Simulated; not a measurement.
A relaxation computed with an electronic-structure code, from input to last step.

```yaml
crystal:
  lattice:
    - [2.8795009639, 0.0, 0.0]
    - [0.039072758, 2.8792794796, 0.0]
    - [0.0174953863, 0.0172449008, 5.1763391994]
  atoms:
    - { symbol: Cu, position: [0.5, 0.0, 0.5] }
    - { symbol: Cu, position: [0.0, 0.5, 0.0] }
    - { symbol: O, position: [0.00157603, 0.99832822, 0.2501129] }
    - { symbol: O, position: [0.99842397, 0.00167178, 0.7498871] }
basis:
  ecutwfc: 420
kpoints:
  mp_grid: { grid: [14, 14, 8] }
hamiltonian:
  xc: pbesol
scf:
  occupations: { method: gaussian, width: 0.1 }
output:
  forces: true
  stress: true
  eigenvalues: true
relax:
  adjacent_minimum: "off"
  f_tol: 0.005
  max_steps: 80
  cell: { stress_tol: 0.05 }
```

```bash
dft run input.yaml --threads 1 --pin off --max-ram 2560MiB --backend cpu --events-out ev --progress --plain --runs-dir out
```

Theory: DFT PBEsol, scalar-relativistic, plane waves, PAW.

Of 7 frames 6 are shown, positions in Å and forces in eV/Å; the SCF threshold varies from step to step. Steps run on the plane waves of an earlier cell, with a Pulay correction in the pressure. The basis is chosen afresh for the last frame, the zero of the energies, and at times for earlier ones too; energy and pressure step there, also at an unchanged geometry.

```xyz
4
Lattice="2.8795 0.0000 0.0000 0.0391 2.8793 0.0000 0.0175 0.0172 5.1763" Properties=species:S:1:pos:R:3:forces:R:3 pbc="T T T" step=1 free_energy_over_end_meV_per_atom=2.28 pressure_GPa=-2.05
Cu    1.4485    0.0086    2.5882    0.0000    0.0000    0.0000
Cu    0.0195    1.4396    0.0000    0.0000    0.0000    0.0000
O     0.0479    2.8788    1.2947   -0.0054    0.0069   -0.0090
O     2.8881    0.0177    3.8817    0.0054   -0.0069    0.0090
4
Lattice="2.8879 -0.0019 -0.0003 0.0373 2.8881 -0.0003 0.0169 0.0167 5.1332" Properties=species:S:1:pos:R:3:forces:R:3 pbc="T T T" step=2 free_energy_over_end_meV_per_atom=0.49 pressure_GPa=-1.11
Cu    1.4524    0.0074    2.5664    0.0000    0.0000    0.0000
Cu    0.0186    1.4440   -0.0002    0.0000    0.0000    0.0000
O     0.0456    2.8878    1.2833   -0.0041    0.0054   -0.0061
O     2.8965    0.0150    3.8492    0.0041   -0.0054    0.0061
4
Lattice="2.8866 -0.0120 -0.0022 0.0271 2.8852 -0.0021 0.0136 0.0135 5.0994" Properties=species:S:1:pos:R:3:forces:R:3 pbc="T T T" step=3 free_energy_over_end_meV_per_atom=-0.31 pressure_GPa=0.61
Cu    1.4501    0.0007    2.5486    0.0000    0.0000    0.0000
Cu    0.0136    1.4426   -0.0010    0.0000    0.0000    0.0000
O     0.0326    2.8865    1.2729    0.0001   -0.0004    0.0006
O     2.8947    0.0002    3.8223   -0.0001    0.0004   -0.0006
4
Lattice="2.8938 -0.0112 -0.0023 0.0280 2.8934 -0.0022 0.0134 0.0133 5.0943" Properties=species:S:1:pos:R:3:forces:R:3 pbc="T T T" step=4 free_energy_over_end_meV_per_atom=-0.22 pressure_GPa=-0.01
Cu    1.4536    0.0011    2.5460    0.0000    0.0000    0.0000
Cu    0.0140    1.4467   -0.0011    0.0000    0.0000    0.0000
O     0.0335    2.8946    1.2714   -0.0004    0.0004    0.0007
O     2.9018    0.0009    3.8184    0.0004   -0.0004   -0.0007
4
Lattice="2.8938 -0.0112 -0.0023 0.0280 2.8934 -0.0022 0.0134 0.0133 5.0943" Properties=species:S:1:pos:R:3:forces:R:3 pbc="T T T" step=5 free_energy_over_end_meV_per_atom=0.01 pressure_GPa=-0.04
Cu    1.4536    0.0011    2.5460    0.0000    0.0000    0.0000
Cu    0.0140    1.4467   -0.0011    0.0000    0.0000    0.0000
O     0.0335    2.8946    1.2714   -0.0004    0.0004    0.0006
O     2.9018    0.0009    3.8184    0.0004   -0.0004   -0.0006
4
Lattice="2.8940 -0.0155 -0.0040 0.0238 2.8939 -0.0040 0.0103 0.0102 5.0924" Properties=species:S:1:pos:R:3:forces:R:3 pbc="T T T" step=7 free_energy_over_end_meV_per_atom=0.00 pressure_GPa=0.00
Cu    1.4522   -0.0026    2.5442    0.0000    0.0000    0.0000
Cu    0.0119    1.4470   -0.0020    0.0000    0.0000    0.0000
O     0.0271    2.8957    1.2691   -0.0001    0.0001    0.0000
O     2.9010   -0.0070    3.8153    0.0001   -0.0001    0.0000
```

The run took 7 min on 1 thread of Oxide Virtual Turin-like Processor (Zen 5), with other jobs on the host, peak memory 1 GiB.

Spin polarisation was left out, and a magnetic state may lie lower.